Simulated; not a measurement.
The system is SrPb.

```
Pb Sr
1.0
     2.50900   -6.11500    0.00000
     2.50900    6.11500    0.00000
     0.00000    0.00000    4.64800
Pb Sr
2 2
Direct
  0.42200 0.57800 0.25000
  0.57800 0.42200 0.75000
  0.13200 0.86800 0.25000
  0.86800 0.13200 0.75000
```

- Program: an electronic-structure code
- Task: single point
- Functional: PBEsol
- Potentials or basis: all-electron LAPW, scalar-relativistic
- Cutoff: 226 eV (chosen from the basis error)
- Basis error allowed: 0.001 eV/atom
- k mesh: 6 × 6 × 6
- Occupations: fermi-dirac, width 0.05 eV
- Spin: no spin polarisation

On this cell: pressure 0.3 GPa; largest force 0.614 eV/Å; band gap on the k mesh none (metal or under the smearing width).

The same run follows on a disturbed copy (atoms moved at random, drawn with an rms of 0.05 Å):

```
CELL_PARAMETERS angstrom
2.50900 -6.11500 0.00000
2.50900 6.11500 0.00000
0.00000 0.00000 4.64800
ATOMIC_POSITIONS crystal
Pb 0.42673 0.58400 0.25534
Pb 0.57086 0.41654 0.74610
Sr 0.12622 0.85864 0.24701
Sr 0.87076 0.13486 0.74034
```

What changes?

The energy (extrapolated to zero smearing) moves by +2.3 meV/atom; pressure 0.3 GPa; largest force 0.678 eV/Å; band gap on the k mesh none (metal or under the smearing width).

Forces in eV/Å, atoms in the order of the input:
```
Pb  -0.048  0.588 -0.298
Pb   0.002 -0.653  0.182
Sr   0.055 -0.096 -0.028
Sr  -0.010  0.161  0.143
```

Stress tensor (GPa, compression positive):
```
-0.06 -0.14  0.00
-0.14  0.34 -0.26
 0.00 -0.26  0.62
```

Timing: of two timed runs behind this (PBEsol single point; inputs of 4 atoms), the shorter needed 16 s of wall time and the longer 61 s, on 2 threads of AMD EPYC 9R45 (Zen 5). Launch command: `dft run input.yaml --threads 2 --pin off --max-ram 8192MiB --backend cpu --events-out ev --progress --plain --runs-dir out`. The hosts were shared, and the program was a development build.
